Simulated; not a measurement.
CdSe, DFT, PBE, all-electron PAW with datasets made for the crystal, scalar-relativistic, run on 1 thread of Arm Neoverse V1 on a shared host.

The cell is COD entry 9011664, as deposited and not checked against the literature; nothing was relaxed. Its inner coordinates are ideal values, not refined ones.

Command: `dft run input.yaml --threads 1 --pin off --max-ram 4096MiB --backend cpu --events-out ev --progress --plain --runs-dir out`

```yaml
crystal:
  lattice:
    - [4.2984999142, 0.0, 0.0]
    - [-2.1492499571, 3.7226101239, 0.0]
    - [0.0, 0.0, 7.0152]
  atoms:
    - { symbol: Cd, position: [0.6666666667, 0.3333333333, 0.0] }
    - { symbol: Cd, position: [0.3333333333, 0.6666666667, 0.5] }
    - { symbol: Se, position: [0.6666666667, 0.3333333333, 0.375] }
    - { symbol: Se, position: [0.3333333333, 0.6666666667, 0.875] }
kpoints:
  mp_grid: { grid: [7, 7, 4] }
  band_path:
    path:
      - [0.0, 0.0, 0.0]
      - [0.5, 0.0, 0.0]
      - [0.3333333333, 0.3333333333, 0.0]
      - [0.0, 0.0, 0.0]
      - [0.0, 0.0, 0.5]
      - [0.5, 0.0, 0.5]
      - [0.3333333333, 0.3333333333, 0.5]
      - [0.0, 0.0, 0.5]
      - [0.5, 0.0, 0.5]
    npoints: 8
scf:
  occupations: { method: fermi_dirac, width: 0.02 }
hamiltonian:
  xc: pbe
  pseudopotentials: { kind: all_electron, datasets: crystal }
output:
  forces: true
  stress: true
  eigenvalues: true
  efg: { contact_densities: true }
```

Problem. How large is the problem that the program sets up?

Solution. 24 irreducible k-points, 953 plane waves at Γ, 22 bands.

Problem. Estimate the wall time and the peak memory.

Solution. 42 s of wall time for 9 SCF iterations, with a peak of 0.69 GiB. Times on shared machines scatter by tens of per cent.

Problem. And the same cell and mesh by all-electron LAPW, asked for forces, stress, eigenvalues, populations, dos and the same band path, on the same hardware?

Solution. 3.1 min, peak memory 0.55 GiB.

Problem. And the same cell and mesh by PAW with the default files, asked for forces, stress, eigenvalues, efg, populations, bader, dos, write_density, write_potential, elf and the same band path, on the same hardware?

Solution. 69 s, peak memory 0.55 GiB.
